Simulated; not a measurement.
**Li$_{3}$Sb: do energies and stresses tell the same story?**

Computed with DFT r2SCAN, scalar-relativistic, plane waves, PAW.

Settings: cutoff 500 eV, Γ-centred mesh 8×8×8 on the computed 4-atom cell, Gaussian smearing of 0.02 eV; no spin polarisation.

Relaxed cell: Fm-3m, a = 6.544 Å, b = 6.544 Å, c = 6.544 Å, α = 90.00°, β = 90.00°, γ = 90.00°, 4 atoms in the primitive cell. Whether it is the stable form of this composition wasn't checked.

Energies at zero smearing and pressures from the stress tensor, at volumes with shape and atoms relaxed:
| V (Å³/atom) | E − E(first) (meV/atom) | P (GPa) |
| --- | --- | --- |
| 15.416 | 0.00 | 5.50 |
| 15.942 | -15.18 | 3.80 |
| 16.468 | -25.21 | 2.34 |
| 16.993 | -30.78 | 1.09 |
| 17.519 | -32.52 | 0.00 |
| 18.044 | -30.94 | -0.94 |
| 18.570 | -26.48 | -1.76 |
| 19.271 | -16.73 | -2.67 |

Question: Check P = −dE/dV between neighbouring volumes, and get the bulk modulus from the pressures alone.

Answer: With 1 eV/Å³ = 160.2 GPa:
| middle V (Å³/atom) | −ΔE/ΔV (GPa) | mean P (GPa) |
| --- | --- | --- |
| 15.679 | 4.629 | 4.650 |
| 16.205 | 3.055 | 3.073 |
| 16.730 | 1.700 | 1.715 |
| 17.256 | 0.530 | 0.543 |
| 17.781 | -0.482 | -0.471 |
| 18.307 | -1.358 | -1.348 |
| 18.920 | -2.229 | -2.215 |

The two differ by 0.02 GPa at most. The mean of two end pressures misses the average over a step by about ΔV² P″/12, up to 0.02 GPa here; with that taken off 0.00 GPa remains. Around V = 17.519 Å³/atom, the two neighbours give B = −V ΔP/ΔV = 17.519 × 2.03 / 1.051 = 33.8 GPa, against B0 = 33.7 GPa from the Birch–Murnaghan fit of the energies.

Wall times with 4 atoms in the input, where recorded: r2SCAN single point (8 runs), 7.2 to 46 s each; r2SCAN cell relaxation, 22 s. They ran on one thread of Arm Neoverse V1. Launch command: `dft run input.yaml --threads 1 --pin off --max-ram 2560MiB --backend cpu --events-out ev --progress --plain --runs-dir out`. Each time covers all that its run computed. The hosts were shared with other jobs. The program was a development build.
